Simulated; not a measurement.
ZnAg:

```
Ag Zn
1.0
     3.15600    0.00000    0.00000
     0.00000    3.15600    0.00000
     0.00000    0.00000    3.15600
Ag Zn
1 1
Direct
  0.00000 0.00000 0.00000
  0.50000 0.50000 0.50000
```

* Program: an electronic-structure code
* Task: single point
* Functional: PBE
* Potentials or basis: built-in PAW
* Cutoff: 420 eV (not typed: the program's choice for these potentials)
* k mesh: 8 × 8 × 8
* Occupations: fermi-dirac, width 0.05 eV
* Spin: no spin polarisation

On this cell: pressure 2.8 GPa; largest force zero by symmetry; band gap on the k mesh none (metal or under the smearing width).

The same run follows on a disturbed copy (atoms moved at random, drawn with an rms of 0.05 Å):

```
CELL_PARAMETERS angstrom
3.15600 0.00000 0.00000
0.00000 3.15600 0.00000
0.00000 0.00000 3.15600
ATOMIC_POSITIONS crystal
Ag 0.99086 0.00157 0.01541
Zn 0.51026 0.50620 0.49614
```

Q: What does the disturbed cell give?

A: The energy (extrapolated to zero smearing) moves by +7.1 meV/atom; pressure 3.1 GPa; largest force 0.326 eV/Å; band gap on the k mesh none (metal or under the smearing width).

Forces in eV/Å, atoms in the order of the input:
```
Ag   0.228  0.055 -0.226
Zn  -0.228 -0.055  0.226
```

Stress tensor (GPa, compression positive):
```
 3.07  0.07 -0.29
 0.07  3.21 -0.07
-0.29 -0.07  3.08
```

Of two timed runs behind this (PBE single point; inputs of 2 atoms), the shorter needed 0.83 s of wall time and the longer 10 s, on 2 threads of Arm Neoverse V1. Launch command: `dft run input.yaml --threads 2 --pin off --max-ram 5120MiB --backend cpu --events-out ev --progress --plain --runs-dir out`. The hosts were shared with other jobs. The program was a development build.
